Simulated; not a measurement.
EuMn2P2:

```
CELL_PARAMETERS angstrom
4.14300 0.00000 0.00000
-2.07150 3.58794 0.00000
0.00000 0.00000 7.03400
ATOMIC_POSITIONS crystal
Eu 0.00000 0.00000 0.00000
Mn 0.66667 0.33333 0.38000
Mn 0.33333 0.66667 0.62000
P 0.66667 0.33333 0.74000
P 0.33333 0.66667 0.26000
```

Base run:

| Item | Value |
| --- | --- |
| Program | unnamed code |
| Functional | PBEsol |
| Potentials or basis | built-in PAW |
| Cutoff | 420 eV (not typed: the program's choice for these potentials) |
| k mesh | 8 × 8 × 4 |
| Occupations | fermi-dirac, width 0.05 eV |
| Spin | no spin polarisation |

Its results: band gap on the k mesh none (metal or under the smearing width); pressure -25.1 GPa; largest force 2.063 eV/Å.

Problem. The run is repeated on the same cell with these changes: spin from no spin polarisation to collinear spin, random start. What comes out?

Solution. Band gap on the k mesh none (metal or under the smearing width); pressure -9.8 GPa; net moment 6.86 μB per cell; site moments Eu +6.65; Mn -3.61, +3.63; P -0.02 μB; largest force 1.096 eV/Å.

Caveats: without U or exact exchange the f levels are misplaced, which can close gaps and shift moments and volumes; the PAW data sets come from PBE, with cores solved anew for the run's functional, which leaves a small shift of forces and pressure; forces of over 1 eV/Å show positions far from the minimum, so gaps and moduli don't describe the material at rest; spin-orbit coupling is left out, which moves the levels of the heavy elements (some runs).

Timing: of two timed runs behind this (PBEsol single point; inputs of 5 atoms), the shorter needed 6.1 s of wall time and the longer 55 s, on 2 threads of Arm Neoverse V1. Launch command: `dft run input.yaml --threads 2 --pin off --max-ram 5632MiB --backend cpu --events-out ev --progress --plain --runs-dir out`. The hosts were shared, so the times are rough. The program was a development build.
